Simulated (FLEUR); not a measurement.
# MoSe2 (P6_3/mmc) in FLEUR: notebook

The runs below take MoSe2 through band structure, equation of state, with revPBE.

All numbers are computed with FLEUR MaX-R8.1 (patched build s14); they aren't measurements. Logs are shortened: lines on timing, memory, paths and dates and some standing lists are left out, and cuts for length are marked.

## (1) Starting point

The structure is hexagonal, space group P6_3/mmc (No. 194). The conventional cell has a = 3.288 Å, b = 3.288 Å, c = 12.900 Å, α = 90.00°, β = 90.00°, γ = 120.00°. Around Mo (site symmetry -6m2) lie 6 Se at 2.49 Å. Around Se (site symmetry 3m) lie 3 Mo at 2.49 Å.

## (2) Band structure, revPBE

The input, inp.xml:

```xml
<?xml version="1.0" encoding="UTF-8" standalone="no"?>
<fleurInput fleurInputVersion="0.39">
   <comment>
      MoSe2                                                                                               
   </comment>
   <calculationSetup>
      <cutoffs Kmax="4.0" Gmax="12.4" GmaxXC="12.4" numbands="0"/>
      <scfLoop itmax="60" minDistance="0.00001" maxIterBroyd="15" imix="Anderson" alpha="0.05" precondParam="0.0" spinf="2.0"/>
      <coreElectrons ctail="T" frcor="F" kcrel="0" coretail_lmax="0"/>
      <xcFunctional name="rpbe" relativisticCorrections="F"/>
      <magnetism jspins="1"/>
      <soc l_soc="F" theta="0.0" phi="0.0" spav="F"/>
      <expertModes spex="0" secvar="F"/>
      <geometryOptimization l_f="F" forcealpha="1.0" forcemix="BFGS" epsdisp="0.00001" epsforce="0.00001"/>
      <ldaU l_linMix="F" mixParam="0.05" spinf="1.0"/>
   </calculationSetup>
   <cell>
      <bzIntegration valenceElectrons="92.0" mode="hist" fermiSmearingEnergy="0.00183747">
         <kPointListSelection listName="default-1"/>
         <!-- k-points included here -->
         <xi:include xmlns:xi="http://www.w3.org/2001/XInclude" href="kpts.xml"> </xi:include>
      </bzIntegration>
      <!-- symmetry operations included here -->
[... 38 lines left out ...]
         <lo type="SCLO" l="0" n="4" eDeriv="2"/>
         <lo type="SCLO" l="1" n="4" eDeriv="2"/>
         <lo type="SCLO" l="3" n="4" eDeriv="2"/>
      </species>
   </atomSpecies>
   <atomGroups>
      <atomGroup species="Molybdenum (Mo)">
         <relPos label="                   1">-1.000/3.000 1.000/3.000 -1.000/4.000</relPos>
         <relPos label="                   2">1.000/3.000 -1.000/3.000 1.000/4.000</relPos>
         <force calculate="T" relaxXYZ="TTT"/>
      </atomGroup>
      <atomGroup species="Selenium (Se)">
         <relPos label="                   3">-1.000/3.000 1.000/3.000 3.000/8.000</relPos>
         <relPos label="                   4">1.000/3.000 -1.000/3.000 -1.000/8.000</relPos>
         <relPos label="                   5">-1.000/3.000 1.000/3.000 1.000/8.000</relPos>
         <relPos label="                   6">1.000/3.000 -1.000/3.000 -3.000/8.000</relPos>
         <force calculate="T" relaxXYZ="TTT"/>
      </atomGroup>
   </atomGroups>
   <output dos="F" band="F" slice="F">
      <checks vchk="F" cdinf="F"/>
      <bandDOS minEnergy="-.5*Htr" maxEnergy="0.5*Htr" sigma="0.015" storeEVData="T"/>
      <vacuumDOS vacdos="F" integ="F" star="F" nstars="0" locx1="0.0" locy1="0.0" locx2="0.0" locy2="0.0" nstm="0" tworkf="0.0"/>
      <unfoldingBand unfoldBand="F" supercellX="1" supercellY="1" supercellZ="1"/>
      <plotting iplot="0" polar="F">
         <plot TwoD="T" vec1="  1.0  0.0  0.0" vec2="  0.0  1.0  0.0" vec3="  0.0  0.0  1.0" zero="  0.0  0.0  0.0" file="plot"/>
      </plotting>
      <chargeDensitySlicing numkpt="0" minEigenval="0.0" maxEigenval="0.0" nnne="0" pallst="F"/>
      <specialOutput eonly="F"/>
      <magneticCircularDichroism mcd="F" energyLo="-10.0" energyUp="0.0"/>
   </output>
  <!-- We include the file relax.xml here to enable relaxations (see documentation) -->
  <xi:include xmlns:xi="http://www.w3.org/2001/XInclude" href="relax.xml"> <xi:fallback/> </xi:include>
</fleurInput>
```

The input, crystal.txt:

```
MoSe2
&input cartesian=F /
3.2880000000  0.0000000000  0.0000000000
-1.6440000000  2.8474915276  0.0000000000
0.0000000000  0.0000000000  12.9000000000
1.8897261246
1.0 1.0 1.0

6
42 0.6666666667  0.3333333333  0.7500000000
42 0.3333333333  0.6666666667  0.2500000000
34 0.6666666667  0.3333333333  0.3750000000
34 0.3333333333  0.6666666667  0.8750000000
34 0.6666666667  0.3333333333  0.1250000000
34 0.3333333333  0.6666666667  0.6250000000

&kpt div1=9 div2=9 div3=2 gamma=T /
```

The input, inp.xml (bands):

```
<?xml version="1.0" encoding="UTF-8" standalone="no"?>
<fleurInput fleurInputVersion="0.39">
   <comment>
      MoSe2                                                                                               
   </comment>
   <calculationSetup>
      <cutoffs Kmax="4.0" Gmax="12.4" GmaxXC="12.4" numbands="0"/>
      <scfLoop itmax="60" minDistance="0.00001" maxIterBroyd="15" imix="Anderson" alpha="0.05" precondParam="0.0" spinf="2.0"/>
      <coreElectrons ctail="T" frcor="F" kcrel="0" coretail_lmax="0"/>
      <xcFunctional name="rpbe" relativisticCorrections="F"/>
      <magnetism jspins="1"/>
      <soc l_soc="F" theta="0.0" phi="0.0" spav="F"/>
      <expertModes spex="0" secvar="F"/>
      <geometryOptimization l_f="F" forcealpha="1.0" forcemix="BFGS" epsdisp="0.00001" epsforce="0.00001"/>
      <ldaU l_linMix="F" mixParam="0.05" spinf="1.0"/>
   </calculationSetup>
   <cell>
      <bzIntegration valenceElectrons="92.0" mode="hist" fermiSmearingEnergy="0.00183747">
         <kPointListSelection listName="path-1"/>
         <!-- k-points included here -->
         <xi:include xmlns:xi="http://www.w3.org/2001/XInclude" href="kpts.xml"> </xi:include>
      </bzIntegration>
      <!-- symmetry operations included here -->
      <xi:include xmlns:xi="http://www.w3.org/2001/XInclude" href="sym.xml"> </xi:include>
[... 37 lines left out ...]
         <lo type="SCLO" l="0" n="4" eDeriv="2"/>
         <lo type="SCLO" l="1" n="4" eDeriv="2"/>
         <lo type="SCLO" l="3" n="4" eDeriv="2"/>
      </species>
   </atomSpecies>
   <atomGroups>
      <atomGroup species="Molybdenum (Mo)">
         <relPos label="                   1">-1.000/3.000 1.000/3.000 -1.000/4.000</relPos>
         <relPos label="                   2">1.000/3.000 -1.000/3.000 1.000/4.000</relPos>
         <force calculate="T" relaxXYZ="TTT"/>
      </atomGroup>
      <atomGroup species="Selenium (Se)">
         <relPos label="                   3">-1.000/3.000 1.000/3.000 3.000/8.000</relPos>
         <relPos label="                   4">1.000/3.000 -1.000/3.000 -1.000/8.000</relPos>
         <relPos label="                   5">-1.000/3.000 1.000/3.000 1.000/8.000</relPos>
         <relPos label="                   6">1.000/3.000 -1.000/3.000 -3.000/8.000</relPos>
         <force calculate="T" relaxXYZ="TTT"/>
      </atomGroup>
   </atomGroups>
   <output dos="F" band="T" slice="F">
      <checks vchk="F" cdinf="F"/>
      <bandDOS minEnergy="-.5*Htr" maxEnergy="0.5*Htr" sigma="0.015" storeEVData="T"/>
      <vacuumDOS vacdos="F" integ="F" star="F" nstars="0" locx1="0.0" locy1="0.0" locx2="0.0" locy2="0.0" nstm="0" tworkf="0.0"/>
      <unfoldingBand unfoldBand="F" supercellX="1" supercellY="1" supercellZ="1"/>
      <plotting iplot="0" polar="F">
         <plot TwoD="T" vec1="  1.0  0.0  0.0" vec2="  0.0  1.0  0.0" vec3="  0.0  0.0  1.0" zero="  0.0  0.0  0.0" file="plot"/>
      </plotting>
      <chargeDensitySlicing numkpt="0" minEigenval="0.0" maxEigenval="0.0" nnne="0" pallst="F"/>
      <specialOutput eonly="F"/>
      <magneticCircularDichroism mcd="F" energyLo="-10.0" energyUp="0.0"/>
   </output>
  <!-- We include the file relax.xml here to enable relaxations (see documentation) -->
  <xi:include xmlns:xi="http://www.w3.org/2001/XInclude" href="relax.xml"> <xi:fallback/> </xi:include>
</fleurInput>
```

Potentials or basis: all-electron, FLAPW.

Run with:

```console
$ inpgen -f crystal.txt -profile fastHighL
$ # inp.xml edited to the form shown
$ fleur
$ fleur   # second run, on inp.xml (bands)
```

The log of the run:

```text
Welcome to FLEUR        (www.flapw.de)
      MaX-Release 8.1          (www.max-centre.eu)

 ========== k-point set info ==========
 Selected k-point list: default-1
 k-point list type: mesh
 9 x 9 x 2
 Number of k points: 24

 ------------Calculation Setup---------------------------
 Number of OMP-threads    :            1
 Number of basis functions:         1108
 Approximate size of matrices (H+S) per k-point:         0.018 GB
 --------------------------------------------------------
 Iteration:     1   Distance:      11.37500846 me/bohr^3
 Iteration:     2   Distance:       9.73963218 me/bohr^3
 Iteration:     3   Distance:       4.86952951 me/bohr^3
 Iteration:     4   Distance:       5.41092090 me/bohr^3
 Iteration:     5   Distance:       3.55189252 me/bohr^3
 Iteration:     6   Distance:       2.45475827 me/bohr^3
 Iteration:     7   Distance:       1.91318487 me/bohr^3
 Iteration:     8   Distance:       0.26700971 me/bohr^3
 Iteration:     9   Distance:       0.25232283 me/bohr^3
 Iteration:    10   Distance:       0.03394298 me/bohr^3
 Iteration:    11   Distance:       0.03880737 me/bohr^3
 Iteration:    12   Distance:       0.00627896 me/bohr^3
 Iteration:    13   Distance:       0.00156396 me/bohr^3
 Iteration:    14   Distance:       0.00054403 me/bohr^3
 Iteration:    15   Distance:       0.00015596 me/bohr^3
 Iteration:    16   Distance:       0.00013460 me/bohr^3
 Iteration:    17   Distance:       0.00010152 me/bohr^3
 Iteration:    18   Distance:       0.00002838 me/bohr^3
 Iteration:    19   Distance:       0.00000895 me/bohr^3

 ********************************************************************
 Run finished successfully
 Stop message:
   all done
 ********************************************************************
```

output (bands):

```text
Welcome to FLEUR        (www.flapw.de)
      MaX-Release 8.1          (www.max-centre.eu)

 ========== k-point set info ==========
 Selected k-point list: path-1
 k-point list type: path
 Number of k points: 60

 ------------Calculation Setup---------------------------
 Number of OMP-threads    :            1
 Number of basis functions:         1109
 Approximate size of matrices (H+S) per k-point:         0.018 GB
 --------------------------------------------------------
 Fermi energy correction for insulators:
 No automatic correction of the Fermi energy has been performed.

 Note: Band structure data (together with different weights) is also stored in the banddos.hdf file.
       A convenient way of extracting and plotting the data from that file is by making use of the

 ********************************************************************
 Run finished successfully
 Stop message:
   Charge density postprocessing done.
 ********************************************************************
```

out.xml (last iteration):

```text
<iteration numberForCurrentRun="   19" overallNumber="   19">
         <energyParameters units="Htr">
            <atomicEP atomType="1" spin="1" branch="5s" branchLowest="-1.87" branchHighest="2.54" value="0.1184733125"/>
            <atomicEP atomType="1" spin="1" branch="5p" branchLowest="-0.86" branchHighest="3.26" value="0.2314997810"/>
            <atomicEP atomType="1" spin="1" branch="4d" branchLowest="-7.67" branchHighest="0.72" value="0.2408084770"/>
            <atomicEP atomType="1" spin="1" branch="4f" branchLowest="-9.99" branchHighest="2.35" value="0.4984235267"/>
            <loAtomicEP atomType="1" spin="1" branch="4s" branchLowest="-17.06" branchHighest="-1.87" value="-1.9137803587"/>
            <loAtomicEP atomType="1" spin="1" branch="4p" branchLowest="-13.48" branchHighest="-0.86" value="-0.9655142385"/>
            <loAtomicEP atomType="1" spin="1" branch="4p" branchLowest="-13.48" branchHighest="-0.86" value="-0.9655142385"/>
            <loAtomicEP atomType="1" spin="1" branch="4d" branchLowest="-7.67" branchHighest="0.72" value="0.2390819355"/>
            <loAtomicEP atomType="1" spin="1" branch="4f" branchLowest="-9.99" branchHighest="2.35" value="0.4984218467"/>
            <atomicEP atomType="2" spin="1" branch="4s" branchLowest="-7.31" branchHighest="0.95" value="-0.2406434828"/>
            <atomicEP atomType="2" spin="1" branch="4p" branchLowest="-5.08" branchHighest="1.75" value="0.0309659031"/>
            <atomicEP atomType="2" spin="1" branch="4d" branchLowest="-1.40" branchHighest="3.12" value="0.2483429072"/>
            <atomicEP atomType="2" spin="1" branch="4f" branchLowest="-9.99" branchHighest="4.03" value="0.4095923040"/>
            <loAtomicEP atomType="2" spin="1" branch="3d" branchLowest="-9.99" branchHighest="-1.40" value="-1.4174500444"/>
            <loAtomicEP atomType="2" spin="1" branch="4s" branchLowest="-7.31" branchHighest="0.95" value="-0.2406434828"/>
            <loAtomicEP atomType="2" spin="1" branch="4p" branchLowest="-5.08" branchHighest="1.75" value="0.0292171750"/>
            <loAtomicEP atomType="2" spin="1" branch="4f" branchLowest="-9.99" branchHighest="4.03" value="0.4095910308"/>
         </energyParameters>
         <eigenvalues>
            <eigenvaluesAt spin="1" ikpt="1" k_x="0.00000000" k_y="0.00000000" k_z="0.00000000">
                      -1.9143867566       -1.9143867080       -1.4177307291       -1.4177307291       -1.4176888812
                      -1.4176888812       -1.4176871392       -1.4176871392       -1.4176482299       -1.4176482299
                      -1.4161980178       -1.4161980178       -1.4161189239       -1.4161189239       -1.4161155977
                      -1.4161155977       -1.4161038082       -1.4161038082       -1.4155422589       -1.4154699420
                      -1.4154544912       -1.4153262749       -0.9651555461       -0.9651524677       -0.9587957921
                      -0.9587957921       -0.9587952835       -0.9587952835       -0.2154662077       -0.2069881036
[... 69 lines left out ...]
         <coreStates atomType="     1" atomicNumber=" 42" spin="1" kinEnergy="   4102.4741076925" eigValSum="  -2401.1350636730" lostElectrons=" 0.000002">
            <state n="1" l="0" j="0.5" energy="-727.7082641885" weight="1.0000000000"/>
            <state n="2" l="0" j="0.5" energy="-102.3803523493" weight="1.0000000000"/>
            <state n="2" l="1" j="0.5" energy="-94.1352082692" weight="1.0000000000"/>
            <state n="2" l="1" j="1.5" energy="-90.2196837731" weight="2.0000000000"/>
            <state n="3" l="0" j="0.5" energy="-17.0615584793" weight="1.0000000000"/>
            <state n="3" l="1" j="0.5" energy="-13.9257609673" weight="1.0000000000"/>
            <state n="3" l="1" j="1.5" energy="-13.2809953727" weight="2.0000000000"/>
            <state n="3" l="2" j="1.5" energy="-7.7442632130" weight="2.0000000000"/>
            <state n="3" l="2" j="2.5" energy="-7.6221676218" weight="3.0000000000"/>
         </coreStates>
         <coreStates atomType="     2" atomicNumber=" 34" spin="1" kinEnergy="   2280.0674892668" eigValSum="  -1388.3012103005" lostElectrons=" 0.000794">
            <state n="1" l="0" j="0.5" energy="-458.8923186452" weight="1.0000000000"/>
            <state n="2" l="0" j="0.5" energy="-58.5011672284" weight="1.0000000000"/>
            <state n="2" l="1" j="0.5" energy="-52.4157962070" weight="1.0000000000"/>
            <state n="2" l="1" j="1.5" energy="-50.8813361547" weight="2.0000000000"/>
            <state n="3" l="0" j="0.5" energy="-7.3125956402" weight="1.0000000000"/>
            <state n="3" l="1" j="0.5" energy="-5.2323567831" weight="1.0000000000"/>
            <state n="3" l="1" j="1.5" energy="-5.0168491685" weight="2.0000000000"/>
         </coreStates>
         <allElectronCharges>
            <spinDependentCharge spin="1" total="220.0000000" interstitial="15.1827063" mtSpheres="204.8172937"/>
            <totalCharge value="219.9999999829"/>
         </allElectronCharges>
         <totalEnergy                                    value="   -17821.2493398847" units="Htr">
            <sumOfEigenvalues                            value="   -10426.5740006285">
               <coreElectrons value="-10355.4749685481"/>
               <valenceElectrons value="-71.0990320804"/>
            </sumOfEigenvalues>
            <densityCoulombPotentialIntegral value="-27998.2941726161"/>
            <densityEffectivePotentialIntegral value="-28780.1733844193"/>
            <chargeDenXCDenIntegral value="-601.2858126139"/>
            <FockExchangeEnergyValence value="0.0000000000"/>
            <FockExchangeEnergyCore value="0.0000000000"/>
            <atomTypeDependentContributions atomType="1">
               <electronNucleiInteractionDifferentMTs value="9756.1172626176"/>
               <MadelungTerm value="-46.3472980677"/>
            </atomTypeDependentContributions>
            <atomTypeDependentContributions atomType="2">
               <electronNucleiInteractionDifferentMTs value="11670.5207193780"/>
               <MadelungTerm value="-101.4305446903"/>
            </atomTypeDependentContributions>
            <tkbTimesEntropy value="0.0000000000"/>
            <freeEnergy value="-17821.2493398847"/>
            <extrapolationTo0K value="-17821.2493398847"/>
         </totalEnergy>
         <densityConvergence units="me/bohr^3">
            <chargeDensity spin="1" distance="0.0000089521"/>
         </densityConvergence>
      </iteration>
```

Run time: 2.6 min. Hardware: 1 thread of Intel Xeon Platinum 8488C (Sapphire Rapids), shared host; peak memory 0.09 GiB.

Results:

```
Free energy                                           : -484940.8992 eV
Band gap on the k mesh                                : 0.90 eV, indirect (least direct gap 1.38 eV)
Band gap along the path                               : 0.89 eV, indirect (least direct gap 1.38 eV)
Valence electrons inside the program's atomic spheres : Mo 11.85; Se 13.28 (radii Mo 2.36, Se 2.0 bohr)
```

Levels at the corners of the path, in eV from the valence-band top:
| point | band 43 | band 44 | band 45 | band 46 | band 47 | band 48 | band 49 | band 50 |
| --- | --- | --- | --- | --- | --- | --- | --- | --- |
| Γ | -1.83 | -1.06 | -0.88 | 0.00 | 2.41 | 2.41 | 2.46 | 2.46 |
| M | -1.40 | -1.32 | -1.21 | -1.21 | 1.38 | 1.42 | 1.75 | 2.00 |
| K | -2.47 | -2.47 | -0.65 | -0.48 | 0.90 | 0.90 | 1.80 | 2.69 |
| Γ | -1.83 | -1.06 | -0.88 | 0.00 | 2.41 | 2.41 | 2.46 | 2.46 |
| A | -1.85 | -1.85 | -0.20 | -0.20 | 2.43 | 2.43 | 2.43 | 2.43 |
| L | -1.30 | -1.30 | -1.25 | -1.25 | 1.40 | 1.40 | 1.89 | 1.89 |
| H | -2.61 | -2.61 | -0.57 | -0.57 | 0.90 | 0.90 | 2.24 | 2.24 |
| A | -1.85 | -1.85 | -0.20 | -0.20 | 2.43 | 2.43 | 2.43 | 2.43 |
| L | -1.30 | -1.30 | -1.25 | -1.25 | 1.40 | 1.40 | 1.89 | 1.89 |
| M | -1.40 | -1.32 | -1.21 | -1.21 | 1.38 | 1.42 | 1.75 | 2.00 |
| K | -2.47 | -2.47 | -0.65 | -0.48 | 0.90 | 0.90 | 1.80 | 2.69 |
| H | -2.61 | -2.61 | -0.57 | -0.57 | 0.90 | 0.90 | 2.24 | 2.24 |

Core levels (eV from the Fermi level):
```csv
atom,levels
1 Mo,"1s1/2 -19811.2, 2s1/2 -2795.1, 2p1/2 -2570.8, 2p3/2 -2464.2, 3s1/2 -473.5, 3p1/2 -388.1, 3p3/2 -370.6, 3d3/2 -219.9, 3d5/2 -216.6"
2 Mo,"1s1/2 -19811.2, 2s1/2 -2795.1, 2p1/2 -2570.8, 2p3/2 -2464.2, 3s1/2 -473.5, 3p1/2 -388.1, 3p3/2 -370.6, 3d3/2 -219.9, 3d5/2 -216.6"
3 Se,"1s1/2 -12496.3, 2s1/2 -1601.1, 2p1/2 -1435.5, 2p3/2 -1393.8, 3s1/2 -208.2, 3p1/2 -151.6, 3p3/2 -145.7"
4 Se,"1s1/2 -12496.3, 2s1/2 -1601.1, 2p1/2 -1435.5, 2p3/2 -1393.8, 3s1/2 -208.2, 3p1/2 -151.6, 3p3/2 -145.7"
5 Se,"1s1/2 -12496.3, 2s1/2 -1601.1, 2p1/2 -1435.5, 2p3/2 -1393.8, 3s1/2 -208.2, 3p1/2 -151.6, 3p3/2 -145.7"
6 Se,"1s1/2 -12496.3, 2s1/2 -1601.1, 2p1/2 -1435.5, 2p3/2 -1393.8, 3s1/2 -208.2, 3p1/2 -151.6, 3p3/2 -145.7"
```

 A hybrid or GW would open this gap; revPBE tends to underestimate it.

[end of part 1 of 2]
